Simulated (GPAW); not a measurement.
Runs of GPAW 26.7.0 on LaS. The structure is cubic, space group Fm-3m (No. 225). The conventional cell has a = 5.854 Å, b = 5.854 Å, c = 5.854 Å, α = 90.00°, β = 90.00°, γ = 90.00°. La (site symmetry m-3m) is surrounded by 6 S at 2.93 Å. Around S (site symmetry m-3m) lie 6 La at 2.93 Å. 

```tsv
level	gap on the mesh (eV)	pressure (GPa)	relaxed volume (Å³/atom)
PBE+D3M(BJ)	none	0.0	21.40
PBE+D3(op)	none	0.0	-
PBE+D3	none	0.0	24.85
PBE	none	0.0	(a)
PBE+D3(BJ)	none	0.0	(b)
PBE+D3(BJ)+ATM	none	0.0	24.75
```

Alike in all rows: task relaxation of cell and atoms; potentials or basis GPAW PAW data sets (gpaw-data 1.2.1), pw; no spin polarisation; cell relaxed; k mesh 8 × 8 × 8; cutoff (eV) 800; smearing fermi-dirac 0.05 eV.

**Question.** Fill in the values left out.

**Answer.** (a) 25.48; (b) 24.66.

Caveats: one-centre terms of the f shell are cut off; the real-space grid changes only in steps as the cell moves; pairwise dispersion overbinds metals, which lowers pressure and volume (some runs); the relaxation stopped at its first step, so nothing moved (some runs).

A k mesh can miss the band edges, and the runs leave out spin-orbit coupling on La.

A gap of «none» marks a metal or a gap under the smearing width.

Run times: 6 timed runs behind this (inputs of 2 atoms) took 33 s to 2.3 min of wall time each (median 84 s), on one thread of Arm Neoverse V2. Of these: PBE+D3 cell relaxation, 81 s; PBE+D3(BJ) cell relaxation, 85 s; PBE cell relaxation, 87 s. Each time covers all that its run computed. The hosts were shared, so the times are rough.
